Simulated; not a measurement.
Calculated with an electronic-structure code: YCo3B2, relaxation

Run with:

```bash
dft run input.yaml --threads 1 --pin off --max-ram 2560MiB --backend cpu --events-out ev --progress --plain --runs-dir out
```

The input file (plane waves):

```yaml
crystal:
  lattice:
    - [2.520958, 4.366422, 0.0]
    - [-2.520958, 4.366422, 0.0]
    - [0.0, 0.0, 3.029541]
  atoms:
    - { symbol: Co, position: [0.5, 0.5, 0.5] }
    - { symbol: Co, position: [0.5, 0.0, 0.5] }
    - { symbol: Co, position: [0.0, 0.5, 0.5] }
    - { symbol: "Y", position: [0.0, 0.0, 0.0] }
    - { symbol: B, position: [0.3333, 0.3334, 0.0] }
    - { symbol: B, position: [0.6666, 0.6667, 0.0] }
  symmetry: { tolerance: 0.0003 }
kpoints:
  mp_grid: { grid: [4, 4, 6], shift: [0, 0, 0] }
magnetization:
  spin_polarized: false
scf:
  occupations: { method: cold, width: 0.01 }
hamiltonian:
  pseudopotentials: { kind: paw }
  xc: pbe
basis:
  ecutwfc: 420
output:
  forces: true
  stress: true
  eigenvalues: true
relax:
  max_steps: 40
  cell: {}
```

Origin of the cell: a database entry, scaled a little.

Output (shortened):

```
Warning: the atoms were moved onto the symmetric positions of the space group found under crystal.symmetry.tolerance 3.0e-4 (fractional; no operation is sought that the atoms, as they stand i […]
Pseudopotentials: kind: paw
Pseudopotential: Co, paw, valence charge 17, recommended cutoff 420 eV (normal), Co.paw
Pseudopotential: Y, paw, valence charge 11, recommended cutoff 420 eV (normal), Y.paw
Pseudopotential: B, paw, valence charge 3, recommended cutoff 420 eV (normal), B.paw
Functional definition: PBE
  exchange = pbe_x(kappa = kappa, mu = beta*pi^2/3)
  correlation = pbe_c(beta = beta)
Crystal: 6 atoms, lattice volume = 66.696 Å³
Basis set: ecut = 420 eV, 1301 PW (Γ), exchange–correlation on 72×72×48 points (8 copies of the dense FFT grid, shifted against one another)
Bands: 41, of which v1, the nominal top of the filled ones, is band 34 counted from 1 (33 counted from 0)
Symmetry: 24 space group operations
[… 8 lines left out …]
Initial density: superposition of atomic densities (neutral atoms: chi_scale 0, normalization atom), corrected by the library's trained network
Functional: x = pbe(κ = 0.804, μ = 0.219515), c = pbe(β = 0.066725)
SCF iter   1: F=—  HF=-19541.929650 eV  Δρ=8.46e-3  dr2=2.63e-2
SCF iter   2: F=—  HF=-19541.927238 eV  S|Δr|=    0.00e0  Δρ=3.25e-3  dr2=4.21e-3  defer=29
SCF iter   3: F=—  HF=-19541.926549 eV  S|Δr|=    0.00e0  Δρ=6.99e-4  dr2=3.67e-4  defer=29
SCF iter   4: F=—  HF=-19541.926517 eV  S|Δr|=    0.00e0  Δρ=1.57e-4  dr2=1.39e-5  defer=29
SCF iter   5: F=—  HF=-19541.926533 eV  S|Δr|=    0.00e0  Δρ=4.53e-5  dr2=9.34e-7  defer=29
SCF iter   6: F=—  HF=-19541.926533 eV  S|Δr|=    0.00e0  Δρ=1.55e-5  dr2=1.08e-7
SCF iter   7: F=-19541.926533 eV  HF=-19541.926533 eV  S|Δr|=    0.00e0  Δρ=6.19e-6  dr2=2.36e-8
relax step   1: F+E_penalty+E_count = -19541.926533 eV  Δ(F+E_penalty+E_count) = +0.000e0 eV  max|allowed force component| = 3.701e-17 eV/Å  Δτ_max = 0.0000 Å  P = -4.262 GPa  Ω = 66.696 Å³ […]
relax step   2: F+E_penalty+E_count = -19541.945899 eV  Δ(F+E_penalty+E_count) = -1.937e-2 eV  max|allowed force component| = 6.322e-17 eV/Å  Δτ_max = 0.0000 Å  P = -0.983 GPa  Ω = 65.600 Å³ […]
relax step   3: F+E_penalty+E_count = -19541.947465 eV  Δ(F+E_penalty+E_count) = -1.565e-3 eV  max|allowed force component| = 9.869e-17 eV/Å  Δτ_max = 0.0000 Å  P = -0.034 GPa  Ω = 65.297 Å³ […]
relax step   4: F+E_penalty+E_count = -19541.947498 eV  Δ(F+E_penalty+E_count) = -3.328e-5 eV  max|allowed force component| = 7.093e-17 eV/Å  Δτ_max = 0.0000 Å  P = +0.003 GPa  Ω = 65.285 Å³ […]
relax step   5: F+E_penalty+E_count = -19541.946336 eV  Δ(F+E_penalty+E_count) = +1.162e-3 eV  max|allowed force component| = 1.172e-16 eV/Å  Δτ_max = 0.0000 Å  P = -0.019 GPa  Ω = 65.285 Å³  stress off target by 2.10e-2 GPa […]
SCF 5 converged in 6 iterations: F = -19541.946336 eV  dr2 = 3.69e-12
basis re-selected at this cell: Δ(F+E_penalty+E_count) = +1.162e-3 eV, ΔP = -0.022 GPa vs the last step (what re-selecting the basis moved, of the pressure what is left beyond the Pulay corre […]
SCF converged after 6 iterations
Stability not checked: this state was not tested for a lower state beside it, because cold or Methfessel-Paxton smearing, or corrected tetrahedra, fill the levels in a way that the test cannot read (fill_not_monotonic; […]
Free energy (F): -19541.946336 eV
Harris-Foulkes:  -19541.946336 eV  (|F-HF|=7.28e-12)
Internal energy: -19541.946031 eV  (E = F + TS)
E sigma→0 (E₀):  -19541.946235 eV
Entropy (-TS):   -0.000306 eV (-0.051 meV/atom)
Fermi energy:    16.151569 eV
--- Per-component energies (eV) ---
  E_band       = -823.661193
  E_kinetic    = 1775.393743
  E_local      = -10749.765797  (includes V_loc(G=0)·N_el)
  E_nonlocal   = 1430.378363
  E_hartree    = 4571.296821
  E_xc         = -720.226607
  E_vxc        = -898.657087  (∫ρ·V_xc dr)
  E_paw        = -7526.663880  (= ΣΔE_a)
  E_vpaw       = -1523.604329  (= ΣTr[D̂ρ^β])
  E_aug_tail   = 0.000210  (compensation charges beyond the density's cutoff)
  E_ewald      = -8322.358884
  E_smearing   = -0.000306  (= −TS)
  Σ components = -19541.946336   (vs F -19541.946336, Δ=0.00e0)
--- Forces (eV/Å), atoms counted from 1 ---
  atom   1  Co     0.000000    -0.000000     0.000000
  atom   2  Co    -0.000000    -0.000000     0.000000
  atom   3  Co     0.000000    -0.000000     0.000000
  atom   4  Y      0.000000     0.000000     0.000000
  atom   5  B     -0.000000    -0.000000     0.000000
  atom   6  B      0.000000     0.000000    -0.000000
  max |Σ_I F_I| component: 2.78e-17 eV/Å
--- Stress (GPa, compression-positive) ---
       -0.020985       0.000000      -0.000000
        0.000000      -0.020985      -0.000000
       -0.000000      -0.000000      -0.013970
  P = ⅓ Tr σ = -0.0186 GPa (-0.186 kbar)
--- Relaxed structure (4 steps of the walk, 4 accepted, 1 SCFs on fresh bases) ---
  F+E_penalty+E_count = -19541.946336 eV   max|allowed force component| = 1.172e-16 eV/Å   (the final SCF, on the basis selected at the relaxed cell)
  cell:  # Å, volume = 65.2849 Å³
    - [2.499818, 4.329813, 0.0]
    - [-2.499818, 4.329813, 0.0]
    - [0.0, 0.0, 3.015819]
  atoms:
    - { symbol: Co, position: [0.500000, 0.500000, 0.500000] }
    - { symbol: Co, position: [0.5, -2.775e-17, 0.500000] }
    - { symbol: Co, position: [-2.775e-17, 0.5, 0.500000] }
    - { symbol: Y, position: [2.313e-17, 6.511e-18, 0.0] }
    - { symbol: B, position: [0.333333, 0.333333, 0.0] }
    - { symbol: B, position: [0.666667, 0.666667, 0.0] }
```

Caveats: no spin polarisation, so a magnetic state may lie lower; the k mesh is coarse if the cell is a metal; the relaxation held the start's symmetry, so the end may be a saddle point.

Time: 8.8 s on 1 thread of Intel(R) Xeon(R) Platinum 8559C (Emerald Rapids) (shared host), peak memory 0.44 GiB, from the program's own first density.
